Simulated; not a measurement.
# Rb2SnCl6: the band gap up the ladder of functionals

The task here is to estimate one member of a computed series from the others.

The runs shown are made with an electronic-structure code. PAW datasets, plane waves. The values are computed, spin-unpolarised, and not measurements.

## The structure to begin with

The cell was relaxed beforehand with r2SCAN.

The symmetry is Fm-3m (No. 225, cubic); a = 10.187 Å in the conventional setting, 29.36 Å³ an atom. Rb has 12 Cl at 3.60 Å; Sn has 6 Cl at 2.45 Å; Cl has 1 Sn at 2.45 Å and 4 Rb at 3.60 Å.

The structure in full:

```cif
data_structure
_symmetry_space_group_name_H-M 'Fm-3m'
_symmetry_Int_Tables_number 225
_cell_length_a 10.1867
_cell_length_b 10.1867
_cell_length_c 10.1867
_cell_angle_alpha 90.000
_cell_angle_beta 90.000
_cell_angle_gamma 90.000
_cell_volume 1057.05
loop_
_atom_site_label
_atom_site_type_symbol
_atom_site_symmetry_multiplicity
_atom_site_Wyckoff_symbol
_atom_site_fract_x
_atom_site_fract_y
_atom_site_fract_z
_atom_site_occupancy
Rb1 Rb 8 c 0.25000 0.75000 0.75000 1
Sn1 Sn 4 a 0.00000 0.00000 0.00000 1
Cl1 Cl 24 e 0.24033 0.00000 0.00000 1
```

Set-up of the first run:

input.yaml

```yaml
crystal:
  lattice:
    - [0.0, 5.093325461, 5.093325461]
    - [5.093325461, 0.0, 5.093325461]
    - [5.093325461, 5.093325461, 0.0]
  atoms:
    - { symbol: Rb, position: [0.25, 0.25, 0.25] }
    - { symbol: Rb, position: [0.75, 0.75, 0.75] }
    - { symbol: Sn, position: [0.0, 0.0, 0.0] }
    - { symbol: Cl, position: [0.7596730942, 0.2403269058, 0.2403269058] }
    - { symbol: Cl, position: [0.2403269058, 0.7596730942, 0.2403269058] }
    - { symbol: Cl, position: [0.2403269058, 0.7596730942, 0.7596730942] }
    - { symbol: Cl, position: [0.7596730942, 0.2403269058, 0.7596730942] }
    - { symbol: Cl, position: [0.2403269058, 0.2403269058, 0.7596730942] }
    - { symbol: Cl, position: [0.7596730942, 0.7596730942, 0.2403269058] }
kpoints:
  mp_grid: { grid: [4, 4, 4] }
  band_path:
    path:
      - [[0.0, 0.0, 0.0], [0.5, 3.688981690869e-35, 0.5], [0.625, 0.25, 0.625]]
      - [[0.375, 0.375, 0.75], [0.0, 0.0, 0.0], [0.5, 0.5, 0.5], [0.5, 0.25, 0.75], [0.5, 3.688981690869e-35, 0.5]]
    npoints: 10
hamiltonian:
  xc: pbe
scf:
  occupations: { method: fermi_dirac, width: 0.02 }
  n_extra_bands: 6
output:
  forces: true
  stress: true
  eigenvalues: true
```

On the command line:

```console
$ dft run input.yaml --threads 2 --pin off --max-ram 20275MiB --backend cpu --events-out ev --progress --plain --runs-dir out
```

Steps of the session up to this table: PBE band path; Single point with r2SCAN; HSE06; PBE+SOC; Single point with PBE0.

One of the session's tables, all rows but one given; the rest of the session is left out.

| level | gap (eV) |
| --- | --- |
| PBE | 2.58 |
| r2SCAN | 3.05 |
| HSE06 | 3.89 |
| PBE+SOC | 2.56 |
| PBE0 | ? |

**Question.** Estimate the row for PBE0.

**Answer.** gap (eV): 4.63. In the column «gap (eV)» it is the highest.

PBE+SOC gives the least gap, 2.56 eV, and PBE0 the largest, 4.63 eV. PBE reaches 66 % of the HSE06 value, and r2SCAN 78 %. PBE0 lies 0.74 eV above HSE06, which differs from it by screening the long-range exchange.

Caveats from the session: Warnings in the runs' records: stress scf threshold loose, stress exchange threshold loose.

Time and hardware: 5 timed runs behind this (inputs of 9 atoms) took 7.3 to 90 s of wall time each (median 13 s), on 2 threads of AMD EPYC 7R13 (Zen 3), plus one NVIDIA H100 GPU for 3 of the runs. Among them: PBE band structure, 7.3 s on 2 threads; r2SCAN single point, 7.3 s on 2 threads; PBE0 single point, 81 s on one NVIDIA H100 GPU, with 2 threads; HSE06 single point, 90 s on one NVIDIA H100 GPU, with 2 threads. This isn't a like-for-like benchmark. The hosts were shared, and the program was a development build.
